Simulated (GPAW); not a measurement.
Crystal: TiP.

```
Ti P
1.0
     4.23391    0.00000    0.00000
    -2.11696    3.66667    0.00000
     0.00000    0.00000    4.87092
Ti P
2 2
Cartesian
  0.0000 2.4444 1.2177
  2.1170 1.2222 3.6532
  2.1170 1.2222 1.2177
  0.0000 2.4444 3.6532
```

The cell comes from a database or a generator and needn't be the stable form of this composition.

```yaml
Program: GPAW 26.7.0
Task: single point
Functional: PBEsol
Potentials_or_basis: PAW data sets generated in the run's folder for this functional
Cutoff: 600 eV
Basis: pw
k_mesh: 7 × 7 × 6
Occupations: fermi-dirac, width 0.05 eV
Spin: no spin polarisation
```

On this cell: pressure -3.5 GPa; largest force under 0.003 eV/Å; band gap on the k mesh none (metal or under the smearing width).

The same run follows on a disturbed copy (atoms moved at random, drawn with an rms of 0.05 Å):

```
CELL_PARAMETERS angstrom
4.23391 0.00000 0.00000
-2.11696 3.66667 0.00000
0.00000 0.00000 4.87092
ATOMIC_POSITIONS crystal
Ti 0.33613 0.66988 0.23484
Ti 0.66454 0.33241 0.74728
P 0.67269 0.34385 0.25306
P 0.32375 0.66626 0.75241
```

Task: What does the disturbed cell give?

Result: The energy (extrapolated to zero smearing) moves by +15.8 meV/atom; pressure -3.1 GPa; largest force 1.075 eV/Å; band gap on the k mesh none (metal or under the smearing width).

Forces on the atoms (eV/Å):
```
Ti  -0.088  0.150  1.060
Ti  -0.208  0.078  0.501
P   -0.035 -0.276 -0.547
P    0.331  0.047 -1.015
```

Stress tensor (GPa, compression positive):
```
-2.46  0.76  0.06
 0.76 -3.73 -0.09
 0.06 -0.09 -3.15
```

Of two timed runs behind this (PBEsol single point; inputs of 4 atoms), the shorter needed 53 s of wall time and the longer 3.5 min, on one thread of Arm Neoverse V2. The hosts were shared with other jobs, which can slow a run.
